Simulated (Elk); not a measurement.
**Ag: eigenvalues along the path**

```yaml
crystal:
  lattice:
    - [2.92230, 0.00000, 0.00000]
    - [-1.46115, 2.53079, 0.00000]
    - [0.00000, 0.00000, 4.70166]
  atoms:
    - { symbol: Ag, position: [0.33333, 0.66667, 0.25000] }
    - { symbol: Ag, position: [0.66667, 0.33333, 0.75000] }
```

Atom numbers follow the list: Ag1, Ag2.

Structure from Materials Project entry mp-10597 (possibly hypothetical), not relaxed further.

The calculation used Elk 11.2.3 with local patches, DFT, PBE, all-electron APW+lo, Dirac cores, scalar-relativistic bands.

The runs use a Γ-centred 11×11×6 k mesh, Fermi–Dirac smearing of 0.0816 eV, R·Kmax = 8 on the mean sphere radius, lmax = 10, no spin polarisation; no run of a second program bears this one out, and levels, gaps and moments can depend on Elk's basis and start.

Path points, in fractions of the reciprocal vectors: Γ (0.000, 0.000, 0.000), M (0.500, 0.000, 0.000), K (0.333, 0.333, 0.000), A (0.000, 0.000, 0.500), L (0.500, 0.000, 0.500), H (0.333, 0.333, 0.500). Levels in eV from the Fermi level; bands 9 to 24, counted from the lowest band of the run. The gap is zero.

```
# k(1/Å) point b9 b10 b11 b12 b13 b14 b15 b16 b17 b18 b19 b20 b21 b22 b23 b24
0.000 Γ -7.80 -6.41 -4.81 -4.78 -4.78 -4.53 -4.53 -4.25 -4.25 -3.21 -3.21 -0.40 3.54 16.06 18.02 18.02
0.083 - -7.77 -6.39 -4.86 -4.76 -4.73 -4.54 -4.52 -4.26 -4.26 -3.27 -3.21 -0.31 3.55 15.97 17.39 17.69
0.166 - -7.68 -6.34 -4.93 -4.71 -4.66 -4.55 -4.47 -4.31 -4.29 -3.42 -3.20 -0.05 3.57 15.48 16.72 17.02
0.248 - -7.53 -6.26 -5.00 -4.63 -4.62 -4.55 -4.41 -4.38 -4.33 -3.61 -3.17 0.34 3.60 14.45 16.26 16.47
0.331 - -7.33 -6.17 -5.07 -4.64 -4.53 -4.51 -4.47 -4.39 -4.31 -3.80 -3.15 0.81 3.65 13.25 15.49 16.39
0.414 - -7.09 -6.07 -5.12 -4.67 -4.67 -4.45 -4.40 -4.36 -4.19 -3.95 -3.13 1.33 3.73 12.00 14.74 16.34
0.497 - -6.83 -5.99 -5.14 -4.87 -4.69 -4.52 -4.25 -4.21 -4.07 -4.06 -3.10 1.90 3.83 10.76 14.02 16.29
0.579 - -6.56 -5.96 -5.10 -5.08 -4.69 -4.59 -4.17 -4.09 -4.02 -3.91 -3.08 2.51 3.97 9.52 13.34 15.92
0.662 - -6.33 -5.97 -5.28 -4.98 -4.66 -4.65 -4.24 -3.91 -3.77 -3.75 -3.06 3.14 4.15 8.32 12.71 14.98
0.745 - -6.19 -6.01 -5.46 -4.80 -4.72 -4.60 -4.31 -3.74 -3.59 -3.45 -3.04 3.79 4.36 7.16 12.14 14.08
0.828 - -6.16 -6.01 -5.62 -4.77 -4.60 -4.52 -4.37 -3.57 -3.43 -3.03 -3.03 4.45 4.56 6.11 11.62 13.21
0.910 - -6.21 -6.00 -5.76 -4.82 -4.48 -4.42 -4.35 -3.42 -3.29 -3.02 -2.51 4.40 5.12 5.53 11.19 12.15
0.993 - -6.26 -5.99 -5.86 -4.86 -4.46 -4.41 -4.17 -3.30 -3.16 -3.01 -1.89 3.57 5.73 5.76 10.83 11.12
1.076 - -6.31 -6.00 -5.94 -4.89 -4.48 -4.36 -4.04 -3.21 -3.06 -3.00 -1.21 2.62 6.15 6.35 10.21 10.57
1.159 - -6.33 -6.01 -5.99 -4.91 -4.50 -4.33 -3.95 -3.15 -3.00 -3.00 -0.51 1.76 6.57 6.82 9.51 10.41
1.241 M -6.34 -6.01 -6.00 -4.91 -4.50 -4.32 -3.92 -3.13 -3.00 -2.98 -0.09 1.29 6.77 7.00 9.21 10.22
1.321 - -6.32 -6.00 -5.99 -4.92 -4.51 -4.32 -3.96 -3.12 -3.01 -3.00 -0.04 1.31 6.80 7.04 9.21 10.13
1.401 - -6.27 -6.00 -5.94 -4.93 -4.52 -4.31 -4.07 -3.11 -3.04 -3.03 0.10 1.37 6.91 7.17 9.11 9.64
1.480 - -6.18 -5.99 -5.86 -4.94 -4.55 -4.30 -4.22 -3.11 -3.10 -3.05 0.33 1.48 7.08 7.36 8.51 9.46
1.560 - -6.06 -5.99 -5.76 -4.94 -4.58 -4.40 -4.28 -3.19 -3.11 -3.09 0.63 1.62 7.32 7.61 7.64 9.52
1.640 - -5.98 -5.93 -5.66 -4.95 -4.62 -4.58 -4.24 -3.27 -3.13 -3.12 0.99 1.79 6.65 7.63 7.97 9.63
1.719 - -5.98 -5.78 -5.57 -4.94 -4.75 -4.67 -4.20 -3.34 -3.16 -3.15 1.40 1.99 5.67 7.99 8.37 9.78
1.799 - -5.99 -5.63 -5.50 -4.92 -4.91 -4.73 -4.14 -3.38 -3.21 -3.17 1.84 2.22 4.71 8.40 8.82 9.99
1.878 - -5.99 -5.51 -5.47 -5.03 -4.88 -4.78 -4.10 -3.37 -3.26 -3.18 2.33 2.50 3.76 8.81 9.32 10.24
1.958 K -5.99 -5.46 -5.46 -5.07 -4.84 -4.84 -4.08 -3.32 -3.32 -3.18 2.82 2.82 2.87 9.05 9.86 9.86
2.038 - -5.99 -5.49 -5.47 -5.04 -4.89 -4.78 -4.10 -3.40 -3.24 -3.18 1.96 3.21 3.42 8.71 9.23 10.44
2.117 - -5.97 -5.56 -5.50 -4.99 -4.93 -4.71 -4.14 -3.48 -3.17 -3.16 1.11 3.67 4.02 8.03 8.53 11.05
2.197 - -5.94 -5.61 -5.52 -4.97 -4.96 -4.64 -4.20 -3.56 -3.16 -3.09 0.32 4.21 4.67 7.31 7.81 11.70
2.277 - -5.90 -5.66 -5.55 -4.98 -4.97 -4.56 -4.27 -3.66 -3.15 -3.08 -0.43 4.81 5.36 6.65 7.08 12.37
2.356 - -5.83 -5.69 -5.58 -5.05 -4.97 -4.49 -4.35 -3.75 -3.14 -3.10 -1.12 5.41 6.09 6.14 6.35 13.07
2.436 - -5.74 -5.71 -5.60 -5.15 -4.96 -4.43 -4.42 -3.85 -3.19 -3.12 -1.74 5.38 5.64 6.41 6.86 13.74
2.515 - -5.75 -5.63 -5.63 -5.28 -4.93 -4.51 -4.35 -3.95 -3.31 -3.11 -2.29 4.94 4.98 7.20 7.68 14.23
2.595 - -5.84 -5.66 -5.50 -5.37 -4.88 -4.58 -4.28 -4.04 -3.47 -3.11 -2.77 4.26 4.63 8.08 8.52 14.77
2.675 - -6.04 -5.71 -5.39 -5.34 -4.82 -4.63 -4.21 -4.13 -3.66 -3.16 -3.10 3.60 4.34 9.02 9.40 15.37
2.754 - -6.30 -5.77 -5.36 -5.16 -4.75 -4.66 -4.22 -4.15 -3.86 -3.49 -3.11 2.97 4.12 10.01 10.30 16.02
2.834 - -6.59 -5.86 -5.30 -4.97 -4.67 -4.67 -4.31 -4.08 -4.06 -3.77 -3.11 2.36 3.94 11.03 11.22 16.74
2.914 - -6.87 -5.96 -5.22 -4.77 -4.66 -4.58 -4.39 -4.24 -4.00 -3.99 -3.12 1.78 3.81 12.09 12.16 17.52
2.993 - -7.14 -6.07 -5.15 -4.64 -4.59 -4.50 -4.46 -4.40 -4.17 -3.90 -3.14 1.23 3.72 13.10 13.16 17.85
3.073 - -7.37 -6.18 -5.07 -4.61 -4.54 -4.53 -4.45 -4.42 -4.30 -3.76 -3.16 0.73 3.65 14.04 14.25 17.56
3.153 - -7.55 -6.27 -4.99 -4.64 -4.60 -4.58 -4.41 -4.35 -4.35 -3.59 -3.18 0.29 3.60 14.91 15.34 17.38
3.232 - -7.69 -6.35 -4.92 -4.72 -4.67 -4.55 -4.48 -4.30 -4.29 -3.41 -3.20 -0.07 3.56 15.61 16.41 17.41
3.312 - -7.77 -6.40 -4.86 -4.76 -4.73 -4.54 -4.52 -4.26 -4.26 -3.27 -3.21 -0.32 3.55 15.98 17.40 17.75
3.391 Γ -7.80 -6.41 -4.81 -4.78 -4.78 -4.53 -4.53 -4.25 -4.25 -3.21 -3.21 -0.40 3.54 16.06 18.02 18.02
3.466 - -7.78 -6.41 -4.81 -4.79 -4.79 -4.54 -4.54 -4.23 -4.23 -3.22 -3.22 -0.58 3.76 16.04 18.03 18.03
3.540 - -7.70 -6.39 -4.82 -4.81 -4.81 -4.56 -4.56 -4.18 -4.18 -3.22 -3.22 -1.02 4.32 15.98 18.07 18.07
3.614 - -7.58 -6.36 -4.85 -4.84 -4.84 -4.59 -4.59 -4.10 -4.10 -3.23 -3.23 -1.59 5.10 15.86 17.85 18.08
3.688 - -7.42 -6.33 -4.88 -4.86 -4.86 -4.63 -4.63 -4.01 -4.01 -3.25 -3.25 -2.20 5.99 15.65 17.20 17.78
3.763 - -7.22 -6.30 -4.90 -4.88 -4.88 -4.68 -4.68 -3.90 -3.90 -3.28 -3.28 -2.79 6.96 15.20 16.65 17.47
3.837 - -6.99 -6.27 -4.91 -4.89 -4.89 -4.73 -4.73 -3.80 -3.80 -3.35 -3.32 -3.32 7.98 14.41 16.40 17.18
3.911 - -6.76 -6.27 -4.89 -4.89 -4.88 -4.77 -4.77 -3.85 -3.70 -3.70 -3.37 -3.37 9.05 13.41 16.35 16.91
3.985 - -6.55 -6.30 -4.87 -4.87 -4.81 -4.81 -4.78 -4.27 -3.61 -3.61 -3.44 -3.44 10.13 12.34 16.39 16.69
4.060 A -6.39 -6.39 -4.85 -4.85 -4.85 -4.85 -4.58 -4.58 -3.52 -3.52 -3.52 -3.52 11.24 11.24 16.51 16.51
4.142 - -6.36 -6.36 -4.88 -4.88 -4.84 -4.84 -4.59 -4.59 -3.52 -3.52 -3.49 -3.49 11.26 11.26 16.45 16.45
4.225 - -6.28 -6.28 -4.96 -4.96 -4.80 -4.80 -4.60 -4.60 -3.52 -3.52 -3.40 -3.40 11.32 11.32 16.22 16.22
4.308 - -6.16 -6.16 -5.06 -5.06 -4.73 -4.73 -4.63 -4.63 -3.53 -3.53 -3.28 -3.28 11.43 11.43 15.66 15.66
4.391 - -6.01 -6.01 -5.17 -5.17 -4.67 -4.67 -4.65 -4.65 -3.54 -3.54 -3.12 -3.12 11.58 11.58 14.74 14.74
4.473 - -5.87 -5.87 -5.26 -5.26 -4.68 -4.68 -4.55 -4.55 -3.54 -3.54 -2.94 -2.94 11.76 11.76 13.67 13.67
4.556 - -5.79 -5.79 -5.30 -5.30 -4.65 -4.65 -4.45 -4.45 -3.54 -3.54 -2.74 -2.74 11.90 11.90 12.62 12.62
4.639 - -5.81 -5.81 -5.32 -5.32 -4.52 -4.52 -4.34 -4.34 -3.52 -3.52 -2.51 -2.51 11.24 11.24 12.38 12.38
4.722 - -5.89 -5.89 -5.35 -5.35 -4.31 -4.31 -4.25 -4.25 -3.48 -3.48 -2.24 -2.24 10.13 10.13 12.64 12.64
4.804 - -5.98 -5.98 -5.40 -5.40 -4.18 -4.18 -4.05 -4.05 -3.42 -3.42 -1.91 -1.91 9.02 9.02 12.95 12.95
4.887 - -6.07 -6.07 -5.46 -5.46 -4.13 -4.13 -3.81 -3.81 -3.34 -3.34 -1.52 -1.52 7.94 7.94 13.29 13.29
4.970 - -6.14 -6.14 -5.51 -5.51 -4.10 -4.10 -3.60 -3.60 -3.25 -3.25 -1.05 -1.05 6.92 6.92 13.62 13.62
5.053 - -6.21 -6.21 -5.56 -5.56 -4.09 -4.09 -3.45 -3.45 -3.17 -3.17 -0.53 -0.53 5.97 5.97 13.78 13.78
5.135 - -6.25 -6.25 -5.60 -5.60 -4.08 -4.08 -3.34 -3.34 -3.10 -3.10 -0.01 -0.01 5.15 5.15 13.55 13.55
5.218 - -6.28 -6.28 -5.63 -5.63 -4.08 -4.08 -3.28 -3.28 -3.05 -3.05 0.42 0.42 4.54 4.54 13.41 13.41
5.301 L -6.29 -6.29 -5.63 -5.63 -4.08 -4.08 -3.26 -3.26 -3.03 -3.03 0.60 0.60 4.30 4.30 13.36 13.36
5.381 - -6.28 -6.28 -5.62 -5.62 -4.10 -4.10 -3.27 -3.27 -3.05 -3.05 0.67 0.67 4.31 4.31 12.96 12.96
5.460 - -6.23 -6.23 -5.59 -5.59 -4.16 -4.16 -3.34 -3.34 -3.09 -3.09 0.87 0.87 4.35 4.35 12.08 12.08
5.540 - -6.15 -6.15 -5.54 -5.54 -4.26 -4.26 -3.47 -3.47 -3.11 -3.11 1.19 1.19 4.40 4.40 11.06 11.06
5.619 - -6.06 -6.06 -5.46 -5.46 -4.37 -4.37 -3.63 -3.63 -3.12 -3.12 1.59 1.59 4.49 4.49 10.01 10.01
5.699 - -5.95 -5.95 -5.38 -5.38 -4.50 -4.50 -3.79 -3.79 -3.12 -3.12 2.04 2.04 4.60 4.60 8.96 8.96
5.779 - -5.85 -5.85 -5.29 -5.29 -4.60 -4.60 -3.93 -3.93 -3.14 -3.14 2.54 2.54 4.75 4.75 7.94 7.94
5.858 - -5.75 -5.75 -5.24 -5.24 -4.67 -4.67 -4.05 -4.05 -3.15 -3.15 3.06 3.06 4.94 4.94 6.96 6.96
5.938 - -5.68 -5.68 -5.23 -5.23 -4.69 -4.69 -4.12 -4.12 -3.17 -3.17 3.55 3.55 5.16 5.16 6.08 6.08
6.018 H -5.65 -5.65 -5.24 -5.24 -4.69 -4.69 -4.14 -4.14 -3.17 -3.17 3.81 3.81 5.34 5.34 5.57 5.57
6.097 - -5.68 -5.68 -5.23 -5.23 -4.69 -4.69 -4.13 -4.13 -3.17 -3.17 3.46 3.46 5.48 5.48 5.85 5.85
6.177 - -5.73 -5.73 -5.20 -5.20 -4.69 -4.69 -4.13 -4.13 -3.14 -3.14 2.74 2.74 5.96 5.96 6.28 6.28
6.257 - -5.79 -5.79 -5.18 -5.18 -4.67 -4.67 -4.14 -4.14 -3.10 -3.10 1.94 1.94 6.53 6.53 6.84 6.84
6.336 - -5.83 -5.83 -5.16 -5.16 -4.65 -4.65 -4.18 -4.18 -3.06 -3.06 1.16 1.16 7.13 7.13 7.49 7.49
6.416 - -5.86 -5.86 -5.15 -5.15 -4.64 -4.64 -4.22 -4.22 -3.04 -3.04 0.41 0.41 7.78 7.78 8.20 8.20
6.495 - -5.86 -5.86 -5.13 -5.13 -4.66 -4.66 -4.24 -4.24 -3.04 -3.04 -0.27 -0.27 8.50 8.50 8.94 8.94
6.575 - -5.85 -5.85 -5.10 -5.10 -4.74 -4.74 -4.23 -4.23 -3.08 -3.08 -0.90 -0.90 9.28 9.28 9.71 9.71
6.655 - -5.81 -5.81 -5.06 -5.06 -4.85 -4.85 -4.21 -4.21 -3.16 -3.16 -1.44 -1.44 10.12 10.12 10.49 10.49
6.734 - -5.76 -5.76 -5.05 -5.05 -4.96 -4.96 -4.20 -4.20 -3.26 -3.26 -1.89 -1.89 11.02 11.02 11.28 11.28
6.814 - -5.70 -5.70 -5.17 -5.17 -4.93 -4.93 -4.23 -4.23 -3.37 -3.37 -2.26 -2.26 11.92 11.92 12.03 12.03
6.894 - -5.67 -5.67 -5.29 -5.29 -4.88 -4.88 -4.30 -4.30 -3.46 -3.46 -2.54 -2.54 12.13 12.13 12.91 12.91
6.973 - -5.72 -5.72 -5.33 -5.33 -4.81 -4.81 -4.41 -4.41 -3.51 -3.51 -2.78 -2.78 11.93 11.93 13.76 13.76
7.053 - -5.87 -5.87 -5.26 -5.26 -4.75 -4.75 -4.53 -4.53 -3.53 -3.53 -2.97 -2.97 11.73 11.73 14.55 14.55
7.133 - -6.03 -6.03 -5.16 -5.16 -4.71 -4.71 -4.62 -4.62 -3.53 -3.53 -3.15 -3.15 11.56 11.56 15.27 15.27
7.212 - -6.18 -6.18 -5.05 -5.05 -4.75 -4.75 -4.63 -4.63 -3.53 -3.53 -3.29 -3.29 11.42 11.42 15.86 15.86
7.292 - -6.29 -6.29 -4.95 -4.95 -4.80 -4.80 -4.60 -4.60 -3.53 -3.53 -3.41 -3.41 11.32 11.32 16.26 16.26
7.371 - -6.36 -6.36 -4.88 -4.88 -4.84 -4.84 -4.59 -4.59 -3.52 -3.52 -3.49 -3.49 11.26 11.26 16.46 16.46
7.451 A -6.39 -6.39 -4.85 -4.85 -4.85 -4.85 -4.58 -4.58 -3.52 -3.52 -3.52 -3.52 11.24 11.24 16.51 16.51
```

The Elk run behind this (2 atoms in its input) took 60 s of wall time on one thread (processor not recorded). The command was `OMP_NUM_THREADS=1 elk`.
